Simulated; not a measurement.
**Ta₂N: a line through a two-coordinate scan**

How does the energy of Ta2N (P-3m1, No. 164; 3 atoms in the cell) vary with c/a of the conventional cell, at volume per atom = 13.459 Å³?

Method: DFT PBEsol, scalar-relativistic, plane waves, PAW.

41 further runs of the same task are left out: 1 that didn't finish, 40 set aside as unsound or not needed. Runs told in other sessions of the task aren't counted.

### 1 The structure to begin with

It takes space group P-3m1 (No. 164, trigonal). The conventional cell has a = 3.078 Å, b = 3.078 Å, c = 4.824 Å, α = 90.00°, β = 90.00°, γ = 120.00°. Around Ta (site symmetry 3m) lie 3 N at 2.16 Å. Around N (site symmetry -3m) lie 6 Ta at 2.16 Å.

As a file:

```
CELL_PARAMETERS angstrom
3.07826 0.00000 0.00000
-1.53913 2.66585 0.00000
0.00000 0.00000 4.82393
ATOMIC_POSITIONS crystal
Ta 0.66667 0.33333 0.74637
Ta 0.33333 0.66667 0.25363
N 0.00000 0.00000 0.00000
```

It goes back to an entry of the Materials Project, which need not be the stable form.

It is the result of an earlier relaxation at this level (volume 13.20 Å³/atom; gap on the mesh: none (metal)).

### 2 Plan of the line

The energy is mapped over volume and the cell's shape.

- volume per atom: 9 values from 12.140 to 14.251 Å³
- c/a of the conventional cell: 9 values from 1.389 to 1.768

Nothing else is relaxed (fractional coordinates fixed). Energies count from the relaxed crystal. Points are written as (first, second).

### 3 Point (13.459 Å³, 1.389)

input.yaml reads:

```yaml
crystal:
  lattice:
    - [3.2256950043, 0.0, 0.0]
    - [-1.6128475022, 2.7935338186, 0.0]
    - [0.0, 0.0, 4.4808129305]
  atoms:
    - { symbol: Ta, position: [0.6666666667, 0.3333333333, 0.7463700642] }
    - { symbol: Ta, position: [0.3333333333, 0.6666666667, 0.2536299358] }
    - { symbol: "N", position: [0.0, 0.0, 0.0] }
basis:
  ecutwfc: 520.0
kpoints:
  mp_grid: { grid: [18, 18, 10] }
hamiltonian:
  xc: pbesol
  pseudopotentials: { kind: paw, paw: { folder: soft_1 } }
scf:
  occupations: { method: gaussian, width: 0.15 }
output:
  forces: true
  stress: true
  eigenvalues: true
```

The run is started by

```
> dft run input.yaml --threads 2 --pin off --max-ram 4096MiB --backend cpu --events-out ev --progress --plain --runs-dir out
```

The session goes on with these runs: the other points of the line.

Before running it: what results should come out? Wanted: for each run, c/a of the conventional cell; energy; slope; pressure; largest force on an atom.

The runs gave:

```
c/a of the conventional cell  step  energy (meV/atom)  slope (meV/atom per unit)  pressure (GPa)  largest force on an atom (eV/Å)
                       1.389     3                102                      −1235           −4.08                             0.96
                       1.432     4                 58                       −860           −4.71                             0.75
                       1.475     5                 27                       −529           −5.20                             0.54
                       1.521     6                 10                       −244           −5.54                             0.33
                       1.567     7                4.7                          1           −5.70                             0.11
                       1.615     –                 10                        209           −5.66                             0.10
                       1.665     8                 25                        393           −5.41                             0.30
                       1.715     9                 49                        567           −4.92                             0.49
                       1.768    10                 83                        729           −4.18                             0.63
```

Energies count from the relaxed crystal. Rows without a step come from runs not printed here or follow by symmetry. Slopes come from the forces (and the stress, where the cell changes), not from differences of energies.

In words: The lowest point computed on the line is at 1.567, 4.7 meV/atom from the zero. Energies and slopes round the minimum, fitted together, put the minimum at 1.5669, with a curvature of about 4700 meV/atom per (unit)². The highest point computed, at 1.389, lies 97 meV/atom above the lowest. This is one cut through a surface in two coordinates; the map's lowest point lies off it. The runs treat Ta without spin-orbit coupling. Spin polarisation is off in the runs that give these values; a magnetic solution could lie lower.

Timing: 10 of the runs behind this (inputs of 3 atoms) took 4.5 s to 7.1 min of wall time each (median 6 s), on 2 threads of Intel Xeon 6975P-C (Granite Rapids). Among them: PBEsol single point (8 runs), 4.5 to 6.5 s each; PBEsol cell relaxation, 23 s. The times give a sense of scale, and aren't a controlled comparison. The hosts were shared, so the times are rough. The program was a development build.
